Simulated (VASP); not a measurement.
Crystal: Li2O.

```
CELL_PARAMETERS angstrom
0.00000 2.32685 2.32685
2.32685 0.00000 2.32685
2.32685 2.32685 0.00000
ATOMIC_POSITIONS crystal
O 0.00000 0.00000 0.00000
Li 0.25000 0.25000 0.25000
Li 0.75000 0.75000 0.75000
```

The cell comes from a database or a generator and needn't be the stable form of this composition.

| Quantity | Value |
| --- | --- |
| Program | VASP 6.6.1 |
| Task | relaxation of cell and atoms |
| Functional | HSE06 |
| Potentials or basis | VASP PAW PBE potentials, release 64 (O, Li_sv) |
| Cutoff | 600 eV |
| k mesh | 6 × 6 × 6 |
| Occupations | gaussian, width 0.02 eV |
| Spin | no spin polarisation |

At the start: pressure -4.8 GPa; volume 8.40 Å³/atom.

Problem. How do energy, volume and symmetry change on relaxing?

Solution. Over 3 steps the energy falls by 7.8 meV/atom and the volume is 7.88 Å³/atom (-6.1 %); space group Fm-3m (No. 225, to 0.05 Å).

Step by step:
```csv
step,energy change (eV),largest force (eV/Å),pressure (GPa),volume (Å³)
1,0.0000,0.0000,-4.82,25.20
2,-0.0196,0.0000,-2.08,24.29
3,-0.0233,0.0000,0.18,23.65
```

Final structure:
```xyz
3
Lattice="0.0000 2.2783 2.2783 2.2783 0.0000 2.2783 2.2783 2.2783 0.0000" Properties=species:S:1:pos:R:3 pbc="T T T"
O     0.0000    0.0000    0.0000
Li    1.1392    1.1392    1.1392
Li    3.4175    3.4175    3.4175
```

Caveat: the cutoff is under 1.25 times the usual one of these potentials, so pressure, stress and relaxed cells hold a basis-set (Pulay) error; the PAW data sets were made with another functional, which shifts forces and pressure a little.

Time and hardware: the HSE06 cell relaxation behind this (3 atoms in its input) took 1.8 min on 4 MPI ranks of Intel Xeon Platinum 8559C (Emerald Rapids). Command: `mpirun -np 4 vasp_std > vasp.out`. The host was shared with other jobs.
